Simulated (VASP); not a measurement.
Crystal: PtS.

```xyz
4
Lattice="3.4945 0.0000 0.0000 0.0000 3.4945 0.0000 0.0000 0.0000 6.1163" Properties=species:S:1:pos:R:3 pbc="T T T"
Pt    1.7472    0.0000    3.0581
Pt    0.0000    1.7472    0.0000
S     0.0000    0.0000    4.5872
S     0.0000    0.0000    1.5291
```

The cell comes from a database or a generator and needn't be the stable form of this composition.

| Property | Result |
| --- | --- |
| Program | VASP 6.6.1 |
| Task | relaxation of cell and atoms |
| Functional | PBE |
| Potentials or basis | VASP PAW PBE potentials, release 64 (Pt, S) |
| Cutoff | 600 eV |
| k mesh | 10 × 10 × 6 |
| Occupations | gaussian, width 0.02 eV |
| Spin | no spin polarisation |

At the start: pressure 2.3 GPa; volume 18.67 Å³/atom.

Q: How do energy, volume and symmetry change on relaxing?

A: Over 5 steps the energy falls by 2.6 meV/atom and the volume is 19.02 Å³/atom (+1.9 %); space group P4_2/mmc (No. 131, to 0.05 Å).

The path:
```tsv
step	energy change (eV)	largest force (eV/Å)	pressure (GPa)	volume (Å³)
1	0.0000	0.0000	2.30	74.69
2	0.0075	0.0000	-2.98	77.63
3	-0.0086	0.0000	-0.04	75.91
4	-0.0101	0.0000	-0.02	76.01
5	-0.0104	0.0000	0.00	76.09
```

Final structure:
```
CELL_PARAMETERS angstrom
3.52918 0.00000 0.00000
0.00000 3.52918 0.00000
0.00000 0.00000 6.10908
ATOMIC_POSITIONS crystal
Pt 0.50000 0.00000 0.50000
Pt 0.00000 0.50000 0.00000
S 0.00000 0.00000 0.75000
S 0.00000 0.00000 0.25000
```

Time and hardware: the PBE cell relaxation behind this (4 atoms in its input) took 4.1 min of wall time on one MPI rank of Intel Xeon Platinum 8488C (Sapphire Rapids). The command was `mpirun -np 1 vasp_std > vasp.out`. The host was shared with other jobs.
